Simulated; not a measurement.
**TlBr in the CsCl-type structure, explained**

**What was measured.** A cell as deposited of cubic TlBr (space group Pm-3m), temperature not stated, from the Crystallography Open Database (1963), has a = 3.980 Å and 31.52 Å³/atom.

Method: r²SCAN, scalar-relativistic; no spin polarisation; PAW, 500 eV, 6×6×6 k-mesh, Gaussian smearing of 0.05 eV. The datasets are the program's generated set soft_2.

The start was a prototype's sites filled with these elements; the Crystallography Open Database holds the compound in this structure.

The relaxed structure (symmetry read at 0.01 Å). Symmetry: Pm-3m, No. 221, cubic system. Conventional cell: a = 3.996 Å, b = 3.996 Å, c = 3.996 Å, α = 90.00°, β = 90.00°, γ = 90.00°. Around Tl (site symmetry m-3m) lie 8 Br at 3.46 Å. Around Br (site symmetry m-3m) lie 8 Tl at 3.46 Å. (Shells end 15 % past the nearest neighbour.)

Problem. What kind of gap is it?

Solution. It is direct, 2.33 eV. Within 0.6 eV of the edges the projected states are 75 % Br 4p at the top of the valence band and 86 % Tl 6p at the bottom of the conduction band. Crossing the gap moves an electron from the anion's filled p shell to the metal's empty orbitals, as in polar semiconductors.

Problem. What fixes the bond lengths?

Solution. Shannon's ionic radii give a check on the bond lengths: Tl⁺ with 8 neighbours 1.59 Å + Br⁻ 1.96 Å (six-fold value) = 3.55 Å against a computed mean of 3.46 Å. Sums and bonds agree within 3 %, so ion sizes set the bond lengths.

Problem. How ionic is it?

Solution. Bader charges against formal ones: Tl +0.69 (+1), Br −0.69 (−1). The cations give up 69 % of the formal charge; Bader charges stay under formal ones because the anions' density reaches into the cations' basins.

Problem. How stiff is it, in energy terms?

Solution. B0·V0 = 24.6 GPa × 31.93 Å³ = 4.90 eV/atom sets the scale: near the minimum ΔE ≈ ½ B0 V0 x², with x = V/V0 − 1, and a pressure of 0.25 GPa squeezes the volume by about 1 %. At the ends of the curve: x = −4.0 % predicts 4.0 meV/atom and the run gives 4.4; x = +7.0 % predicts 11.9 meV/atom and the run gives 10.3. Compression costs more and expansion less than the parabola says, since the crystal stiffens as it shrinks; B0′ measures that.

Problem. Which Debye temperature follows from the elastic moduli?

Solution. K = 25 GPa and G = 10.2 GPa (Hill). With a density of 7.396 g/cm³ (mean mass 142.1 u, 31.91 Å³/atom), K = 24.65 and G = 10.22 GPa from the unrounded constants, v_l = √((K + 4G/3)/ρ) = 2270 m/s and v_t = √(G/ρ) = 1180 m/s. The mean [(1/v_l³ + 2/v_t³)/3]^(−1/3) is 1320 m/s, and θ_D = (ħ/k_B)(6π²/V)^(1/3) v_m ≈ 123 K, with V the volume an atom.

All results together:

| Item | Value |
| --- | --- |
| Volume | 31.91 Å³/atom |
| Band gap | 2.33 eV |
| Smallest direct gap | 2.33 eV |
| Bader charges | Tl 0.69; Br -0.69 e |
| Formation energy from the elements (0 K, uncorrected) | -0.97 eV/atom |
| Bulk modulus (Birch–Murnaghan) | 25 GPa |
| Pressure derivative B0′ | 5.1 |
| Shear modulus (Hill) | 10.2 GPa |
| Young's modulus | 27 GPa |
| Poisson's ratio | 0.32 |
| Elastically stable | yes |

**Against experiment.** r²SCAN gives 3.996 Å and 31.91 Å³/atom, +1.2 % in volume (+0.4 % in length) from the database's cell. The static lattice lacks zero-point motion and thermal expansion, roughly 1.6 to 4.0 % in volume at 300 K (room temperature assumed) by Grüneisen's rule, γ·3k_BT/(B0·V0) with γ of 1 to 2.5, so this level's own overestimate is larger than the figure, nearer 3 to 5 %.

Semilocal functionals underestimate band gaps, commonly by a third or more. These numbers lack spin–orbit coupling.

Wall-clock times with 2 atoms in the input, where recorded: r2SCAN single point (6 runs), 0.83 to 4.6 s each; r2SCAN elastic-constant run, 6.2 s. They ran on 4 threads of Intel Xeon Platinum 8488C (Sapphire Rapids). Launch command: `dft run input.yaml --threads 4 --pin off --max-ram 7168MiB --backend cpu --events-out ev --progress --plain --runs-dir out`. Each time covers all that its run computed. The hosts were shared with other jobs. The program was a development build.
